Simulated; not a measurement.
A plane-wave DFT run (scalar-relativistic PAW potentials unless the input names others): input and command.

```yaml
crystal:
  lattice:
    - [3.7475903822, 0.0, 0.0]
    - [-1.8737951911, 3.2455084739, 0.0]
    - [0.0, 0.0, 4.7733619084]
  atoms:
    - { symbol: C, position: [0.0, 0.0, 0.3725398149] }
    - { symbol: Au, position: [0.0, 0.0, 0.0386289534] }
    - { symbol: "N", position: [0.0, 0.0, 0.6348322317] }
basis:
  ecutwfc: 420
kpoints:
  mp_grid: { grid: [9, 9, 6] }
hamiltonian:
  xc: pbe
scf:
  occupations: { method: gaussian, width: 0.02 }
  eigensolver: { kind: davidson }
  mixing: { preconditioner: kerker }
output:
  forces: true
  eigenvalues: true
  stress: true
```

```bash
dft run input.yaml --threads 1 --pin off --max-ram 1331MiB --backend cpu --events-out ev --progress --plain --runs-dir out
```

Abridged log:
```
Pseudopotentials: kind: paw
Pseudopotential: C, paw, valence charge 4, recommended cutoff 420 eV (normal)
Pseudopotential: Au, paw, valence charge 19, recommended cutoff 420 eV (normal)
Pseudopotential: N, paw, valence charge 5, recommended cutoff 420 eV (normal)
Functional definition: PBE
Crystal: 3 atoms, lattice volume = 58.058 Å³
Basis set: ecut = 420 eV, 1119 PW (Γ), exchange–correlation on 54×54×64 points (8 copies of the dense FFT grid, shifted against one another)
Bands: 18, of which v1, the nominal top of the filled ones, is band 14 counted from 1 (13 counted from 0)
Symmetry: 12 space group operations
Space group: P6mm (ITA 183), of the structure as read, at distance tolerance 3.9e-5 Å
k-points: 48 of 486 (time reversal used)
Initial density: superposition of atomic densities (neutral atoms: chi_scale 0, normalization atom), corrected by the library's trained network
Initial wavefunctions: pseudopotential atomic-orbital guess
Functional: x = pbe(κ = 0.804, μ = 0.21951497), c = pbe(β = 0.06672455)
SCF iter   1: F=—  HF=-13780.912748 eV  |F-HF|=—  |Δ(HF+E_count)|=         —  Δρ=7.01e-3  dr2=3.06e-2  ethr=1.77e-3  ⟨swp⟩=7.8  Hψ=3739  notcnv=0
SCF iter   2: F=—  HF=-13780.911218 eV  |F-HF|=—  |Δ(HF+E_count)|=   1.53e-3  Δρ=2.85e-3  dr2=3.27e-3  ethr=1.09e-4  ⟨swp⟩=3.8  Hψ=2005  notcnv=0  defer=11
SCF iter   3: F=—  HF=-13780.912423 eV  |F-HF|=—  |Δ(HF+E_count)|=   1.20e-3  Δρ=1.53e-3  dr2=1.32e-3  ethr=1.17e-5  ⟨swp⟩=2.3  Hψ=1628  notcnv=0
automatic band count: iteration 3 solves 17 bands in place of 18: the levels show a gap, and the empty bands left out lie too high to hold charge; the band table lists the bands solved (type scf.n_extra_bands for more)
SCF iter   4: F=—  HF=-13780.913304 eV  |F-HF|=—  |Δ(HF+E_count)|=   8.81e-4  Δρ=3.68e-4  dr2=1.92e-4  ethr=4.70e-6  ⟨swp⟩=3.0  Hψ=1864  notcnv=0
SCF iter   5: F=—  HF=-13780.913405 eV  |F-HF|=—  |Δ(HF+E_count)|=   1.01e-4  Δρ=1.93e-4  dr2=4.64e-5  ethr=6.86e-7  ⟨swp⟩=3.0  Hψ=1635  notcnv=0
SCF iter   6: F=—  HF=-13780.913583 eV  |F-HF|=—  |Δ(HF+E_count)|=   1.78e-4  Δρ=7.70e-5  dr2=6.92e-6  ethr=1.66e-7  ⟨swp⟩=3.0  Hψ=1787  notcnv=0
SCF iter   7: F=—  HF=-13780.913585 eV  |F-HF|=—  |Δ(HF+E_count)|=   2.04e-6  Δρ=2.93e-5  dr2=1.18e-6  ethr=2.47e-8  ⟨swp⟩=3.0  Hψ=1623  notcnv=0
SCF iter   8: F=—  HF=-13780.913585 eV  |F-HF|=—  |Δ(HF+E_count)|=   5.13e-7  Δρ=1.32e-5  dr2=1.47e-7  ethr=4.23e-9  ⟨swp⟩=3.0  Hψ=1828  notcnv=0
SCF iter   9: F=-13780.913585 eV  HF=-13780.913585 eV  |F-HF|=1.27e-8  |Δ(HF+E_count)|=   9.76e-8  Δρ=2.69e-6  dr2=4.57e-9  ethr=1.62e-11  ⟨swp⟩=3.0  Hψ=3410  notcnv=0
SCF 1 converged in 9 iterations: F = -13780.913585 eV  dr2 = 4.57e-9
  Residual-converged pass: ⟨swp⟩=2.1  Hψ=1415  notcnv=0  max |occ|·‖R‖ = 6.6e-6 eV (tolerance 6.7e-6 eV) dr2=4.58e-9  dr2_onsite=1.22e-10  max |Δocc| = 0.0e0
SCF converged after 9 iterations
Free energy (F): -13780.913585 eV
Harris-Foulkes:  -13780.913585 eV  (|F-HF|=1.27e-8)
Internal energy: -13780.913585 eV  (E = F + TS)
E sigma→0 (E₀):  -13780.913585 eV
Fermi energy:    5.298574 eV
--- Forces (eV/Å), atoms counted from 1 ---
  atom   1  C      0.00000000     0.00000000    21.01280721
  atom   2  Au     0.00000000     0.00000000   -13.54086130
  atom   3  N      0.00000000     0.00000000    -7.47194950
--- Stress (GPa, compression-positive) ---
        1.185021       0.000000       0.000000
        0.000000       1.185021       0.000000
        0.000000       0.000000      59.534005
  P = ⅓ Tr σ = 20.6347 GPa (206.347 kbar)
```

Apart from outputs and empty bands, the input differs from a reference run on usual settings in scf.eigensolver.kind: not typed → "davidson"; scf.mixing.preconditioner: not typed → "kerker". The reference, at the same geometry (not necessarily relaxed), gave pressure 20.63 GPa, largest force 21.013 eV/Å, gap on the mesh 1.60 eV. This run converged in 9 SCF iterations (reference: 8) with an energy at zero smearing within 0.01 meV/atom of the reference's, pressure 20.63 GPa, largest force 21.013 eV/Å, gap on the mesh 1.60 eV.

Time and hardware: of two timed runs behind this (inputs of 3 atoms), the shorter took 9.3 s of wall time and the longer 14 s, on one thread (processor not recorded). Among them: PBE single point, 9.3 s. The program was a development build.
